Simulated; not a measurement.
The cell is Sr₃Ti₂O₇ (I4/mmm) from a database of computed structures; cell and atoms were relaxed with r2SCAN. Space group I4/mmm (No. 139), tetragonal; conventional cell a = 3.902 Å, c = 20.343 Å, 12.91 Å³ an atom. Sr has 9 O at 2.48–2.77 Å; Sr has 12 O at 2.76 Å; Ti has 6 O at 1.95–1.98 Å; O has 2 Ti at 1.95 Å and 4 Sr at 2.65–2.76 Å; O has 1 Ti at 1.95 Å and 5 Sr at 2.48–2.77 Å; O has 2 Ti at 1.98 Å and 4 Sr at 2.76 Å.

```
Sr Ti O
1.0
    -1.95105    1.95105   10.17172
     1.95105   -1.95105   10.17172
     1.95105    1.95105  -10.17172
Sr Ti O
3 2 7
Direct
  0.31568 0.31568 0.00000
  0.50000 0.50000 0.00000
  0.68432 0.68432 0.00000
  0.09756 0.09756 0.00000
  0.90244 0.90244 0.00000
  0.40387 0.90387 0.50000
  0.80645 0.80645 0.00000
  0.00000 0.00000 0.00000
  0.09613 0.59613 0.50000
  0.59613 0.09613 0.50000
  0.90387 0.40387 0.50000
  0.19355 0.19355 0.00000
```

4 runs of the program on this cell differ in the functional (and in the settings that go with it). Levels are in eV from each run's valence top; v1 is the last filled band, c1 the first empty one.

Run A, mean stress -1.4 GPa (compression positive):

| point | v5 | v3 | v1 | c1 | c2 | c3 |
| --- | --- | --- | --- | --- | --- | --- |
| Γ | -0.67 | -0.31 | -0.29 | 3.44 | 3.52 | 3.99 |
| X | -0.53 | -0.19 | 0.00 | 5.69 | 5.83 | 5.93 |
| P | -0.79 | -0.15 | -0.10 | 5.73 | 5.73 | 6.07 |
| N | -1.35 | -0.72 | -0.12 | 4.27 | 5.12 | 5.54 |

Run B, mean stress 0.0 GPa (compression positive):

| point | v5 | v3 | v1 | c1 | c2 | c3 |
| --- | --- | --- | --- | --- | --- | --- |
| Γ | -0.65 | -0.30 | -0.28 | 2.35 | 2.42 | 2.88 |
| X | -0.52 | -0.19 | 0.00 | 4.39 | 4.49 | 4.62 |
| P | -0.76 | -0.15 | -0.10 | 4.42 | 4.42 | 4.71 |
| N | -1.28 | -0.69 | -0.11 | 3.12 | 3.87 | 4.22 |

Run C, mean stress -1.5 GPa (compression positive):

| point | v5 | v3 | v1 | c1 | c2 | c3 |
| --- | --- | --- | --- | --- | --- | --- |
| Γ | -0.66 | -0.29 | -0.28 | 4.18 | 4.27 | 4.74 |
| X | -0.54 | -0.20 | 0.00 | 6.46 | 6.60 | 6.71 |
| P | -0.80 | -0.15 | -0.10 | 6.51 | 6.51 | 6.85 |
| N | -1.36 | -0.72 | -0.13 | 5.03 | 5.90 | 6.32 |

Run D, mean stress +3.5 GPa (compression positive):

| point | v5 | v3 | v1 | c1 | c2 | c3 |
| --- | --- | --- | --- | --- | --- | --- |
| Γ | -0.62 | -0.29 | -0.26 | 1.97 | 2.04 | 2.51 |
| X | -0.51 | -0.18 | 0.00 | 4.03 | 4.13 | 4.24 |
| P | -0.76 | -0.14 | -0.10 | 4.06 | 4.06 | 4.34 |
| N | -1.26 | -0.67 | -0.11 | 2.76 | 3.52 | 3.87 |

Question: Match the runs to PBE, r2SCAN, HSE06, PBE0.

Answer: A is HSE06, B is r2SCAN, C is PBE0, D is PBE. In order of the gap: PBE 1.97, r2SCAN 2.35, HSE06 3.44, PBE0 4.18 eV. The stress vanishes for r2SCAN, which relaxed the cell.

Spin-unpolarised throughout; all numbers are computed.

The runs are scalar-relativistic, without spin-orbit coupling.

The program warns that its thresholds are loose for a hybrid's stress.

Wall-clock times with 12 atoms in the input: PBE band structure, 8.6 s; r2SCAN single point, 15 s; PBE relaxation, 24 s; r2SCAN relaxation, 26 s; HSE06 single point, 3.5 min; PBE0 single point, 3.7 min. They ran on one NVIDIA H100 GPU, with 2 threads of AMD EPYC 7R13 (Zen 3). The times give a sense of scale, and aren't a controlled comparison. The hosts were shared, and the program was a development build.
